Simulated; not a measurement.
The system is MoPt.

```
Pt Mo
1.0
     2.82147    0.00000    0.00000
    -1.41074    2.44347    0.00000
     0.00000    0.00000    4.52709
Pt Mo
1 1
Direct
  0.33333 0.66667 0.50000
  0.66667 0.33333 0.00000
```

The cell comes from a database or a generator and needn't be the stable form of this composition.

Program: an electronic-structure code. Alike in all runs: potentials or basis built-in PAW; cell as given; cutoff (eV) 420. Hardware: 2 threads of Intel(R) Xeon(R) Processor @ 2.50GHz (Skylake/Cascade Lake), on a shared host.

Task: Order these runs on this cell by their wall time, lowest first.
A. task single point; level PBE; spin off; k mesh 11 × 11 × 6; smearing gaussian 0.021 eV
B. task band structure; level PBEsol; spin SOC, no magnetisation; k mesh 8 × 8 × 5; smearing fermi-dirac 0.05 eV; points for each segment of the path 14
C. task band structure; level RPBE; spin off; k mesh 11 × 11 × 6; smearing fermi-dirac 0.05 eV; points for each segment of the path 14

Result: A (2.8 s), C (6.9 s), B (27 s).
